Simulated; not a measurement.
KBF4, one structure, two calculations

Cell: a computed structure from the Materials Project (it need not be an observed phase), atoms as given.

```cif
data_KBF4
_symmetry_space_group_name_H-M 'Pnma'
_symmetry_Int_Tables_number 62
_cell_length_a 8.5337
_cell_length_b 5.3624
_cell_length_c 6.9410
_cell_angle_alpha 90.000
_cell_angle_beta 90.000
_cell_angle_gamma 90.000
loop_
_atom_site_label
_atom_site_type_symbol
_atom_site_symmetry_multiplicity
_atom_site_Wyckoff_symbol
_atom_site_fract_x
_atom_site_fract_y
_atom_site_fract_z
K K 4 c 0.6831 0.2500 0.3413
B B 4 c 0.0637 0.2500 0.6891
F9 F 8 d 0.4220 0.5363 0.3071
F13 F 4 c 0.9167 0.2500 0.6001
F17 F 4 c 0.1847 0.2500 0.5523
```

One atom of each set is listed.

First run. Level of theory: DFT, PBE, plane waves and PAW, scalar-relativistic, 420 eV cutoff, Γ-centred 3×4×3 k-points, Fermi–Dirac smearing 0.02 eV.

| site | V_zz (10²¹ V/m²) | η |
| --- | --- | --- |
| K | 0.83 | 0.83 |
| B | -0.11 | 0.86 |
| F9 | 13.92 | 0.01 |
| F13 | 14.71 | 0.01 |
| F17 | 14.33 | 0.01 |

Second run. The same atoms and settings, except that the functional is r2SCAN and the cutoff is 500 eV.

Problem. Given the first result, estimate the second.

Solution. 

| site | V_zz | η | change of V_zz |
| --- | --- | --- | --- |
| K | 0.94 | 0.83 | +0.11 |
| B | -0.12 | 0.85 | -0.01 |
| F9 | 13.98 | 0.01 | +0.06 |
| F13 | 14.68 | 0.01 | -0.03 |
| F17 | 14.37 | 0.01 | +0.04 |

The largest change of V_zz is on K, from 0.83 to 0.94. In per cent, |V_zz| changes by +13 on K, 0 on F (all sites that start above 0.5).

For the second run: The largest force is 0.3 eV/Å, so the atoms aren't at the calculated equilibrium and relaxing them would move these values.

Of two timed runs behind this (inputs of 24 atoms), the shorter took 29 s of wall time and the longer 57 s, on one thread of Intel Xeon Platinum 8375C (Ice Lake). Launch command: `dft run input.yaml --threads 1 --pin off --max-ram 2560MiB --backend cpu --events-out ev --progress --plain --runs-dir out`. The hosts were shared, so the times are rough. The program was a development build.
